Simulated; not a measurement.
## Relativity in ScS

```
CELL_PARAMETERS angstrom
0.00000 2.58300 2.58300
2.58300 0.00000 2.58300
2.58300 2.58300 0.00000
ATOMIC_POSITIONS crystal
Sc 0.50000 0.50000 0.50000
S 0.00000 0.00000 0.00000
```

Atom numbers follow the list: Sc1, S2.

The cell is COD entry 1539525, as deposited and not checked against the literature; nothing was relaxed.

Spin polarisation is left out, and whether a magnetic state lies lower isn't shown here.

One fixed cell is solved with PBE by full-potential LAPW under different relativistic treatments. Pressure is positive in compression.

The runs use a Γ-centred 10×10×10 k mesh, Fermi–Dirac smearing of 0.02 eV, basis error target 0.25 meV/atom, no spin polarisation.

```csv
setting,P (GPa),"lowest level at Γ above −25 eV, from the valence-band top or, without a gap, the Fermi level (eV)"
scalar-relativistic,3.12,-15.67
non-relativistic,?,?
with spin–orbit coupling,3.12,-15.67
```

Q: Fill in "P (GPa)" for the row "non-relativistic".

A: 3.35.

Q: What belongs in the row "non-relativistic", column "lowest level at Γ above −25 eV, from the valence-band top or, without a gap, the Fermi level (eV)"?

A: -15.53.

Time and hardware: 3 timed runs behind this (inputs of 2 atoms) needed 13 s to 1.9 min of wall time each, on one thread (processor not recorded). The program was a development build.
